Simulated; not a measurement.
**Bi2Pd: strain energy, fitted**

Bi2Pd, I4/mmm, a = 3.360 Å, c = 12.800 Å. The structure is a COD entry; whether it is the stable form wasn't checked. The program: PBEsol, PAW, 420 eV, Γ-centred 10×10×4 mesh on 6 atoms, Gaussian smearing 0.10 eV; no spin polarisation. Series: strain along c alone, the other axes held, atoms relaxed; x is the strain in per cent. y is the free energy over the unstrained cell, V0 = 24.083 Å³/atom.

| x (%) | y (meV/atom) |
| --- | --- |
| -4.5 | ? |
| -3.0 | 5.66 |
| -1.5 | 1.11 |
| 0.0 | 0.00 |
| 1.5 | 1.62 |
| 3.0 | 5.50 |
| 4.5 | 11.18 |

Task: Fit y = c2 x² + c3 x³ to the other rows, turn c2 into a modulus, and predict the missing energy.

Result: Least squares on the rows shown. y = 0.6035 x² − 0.009964 x³. In eV per unit strain² c2 is 6.035; this is C33 with relaxed ions (E = ½ C33 V0 ε²): 2 × 6.035 × 160.2 / (24.083) = 80 GPa. The unstrained cell keeps some stress along the strain, worth a slope of 0.28 meV/atom per %, which the form leaves out. With a term in x⁴ added, the coefficient of x² becomes 0.6575, 9 % more, which shows how far this figure hangs on the form. At x = -4.5 the fit asked for gives 13.13 meV/atom. The run gave 14.23 meV/atom, so the fit is 1.10 meV/atom too low, 7.7 % of the span of the series, against an rms of 0.24 meV/atom on the fitted rows. The row lies outside the fitted range. With a term in x⁴ added, a fit to the same known rows predicts 11.65 meV/atom, further off still.

Spin–orbit coupling is left out, which can shift energies with elements as heavy as these.

Cost: 7 runs of about 8.6 core-minutes in all, on Arm Neoverse V1 (shared hosts).